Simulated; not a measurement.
The system is SrHI.

```
CELL_PARAMETERS angstrom
4.37100 0.00000 0.00000
0.00000 4.37100 0.00000
0.00000 0.00000 8.45000
ATOMIC_POSITIONS crystal
I 0.50000 0.00000 0.30000
I 0.00000 0.50000 0.70000
Sr 0.50000 0.00000 0.80000
Sr 0.00000 0.50000 0.20000
H 0.50000 0.50000 0.00000
H 0.00000 0.00000 0.00000
```

* Program: an electronic-structure code
* Task: relaxation of cell and atoms
* Functional: LDA
* Potentials or basis: built-in PAW
* Cutoff: 420 eV (not typed: the program's choice for these potentials)
* k mesh: 6 × 6 × 3
* Occupations: fermi-dirac, width 0.05 eV
* Spin: no spin polarisation

At the start: volume 26.91 Å³/atom.

**Question.** Where does the relaxation end?

**Answer.** It ends after 10 steps and the volume is 23.43 Å³/atom (-12.9 %); space group P4/nmm (No. 129, to 0.05 Å).

Step by step:
```
step  energy change (eV)  largest force (eV/Å)  volume (Å³)
   1              0.0000                1.6585       161.44
   2             -0.7424                0.9845       157.05
   3             -1.1126                0.0256       148.32
   4             -1.1259                0.0631       144.85
   5             -1.1300                0.0117       142.96
   6             -1.1320                0.0156       142.22
   7             -1.1359                0.0374       140.70
   8             -1.1372                0.0275       140.39
   9             -1.1375                0.0011       140.58
  10             -1.1336                0.0009       140.58
```

Final structure:
```yaml
crystal:
  lattice:
    - [4.26457, 0.00000, 0.00000]
    - [0.00000, 4.26457, 0.00000]
    - [0.00000, 0.00000, 7.72995]
  atoms:
    - { symbol: I, position: [0.50000, 0.00000, 0.33907] }
    - { symbol: I, position: [0.00000, 0.50000, 0.66093] }
    - { symbol: Sr, position: [0.50000, 0.00000, 0.83858] }
    - { symbol: Sr, position: [0.00000, 0.50000, 0.16142] }
    - { symbol: H, position: [0.50000, 0.50000, 0.00000] }
    - { symbol: H, position: [0.00000, 0.00000, 0.00000] }
```

Caveat: the plane-wave basis is chosen anew once the cell has moved, so the energies of steps on either side of that aren't comparable; the PAW data sets come from PBE, with cores solved anew for the run's functional, which leaves a small shift of forces and pressure.

Time and hardware: a run of the LDA cell relaxation behind this (6 atoms in its input) took 50 s on one thread of Intel Xeon at 2.3 GHz, with a peak memory of 0.45 GiB. Launch command: `dft run input.yaml --threads 1 --pin off --max-ram 3584MiB --backend cpu --events-out ev --progress --plain --runs-dir out`. The host was shared, so the time is rough. The program was a development build.
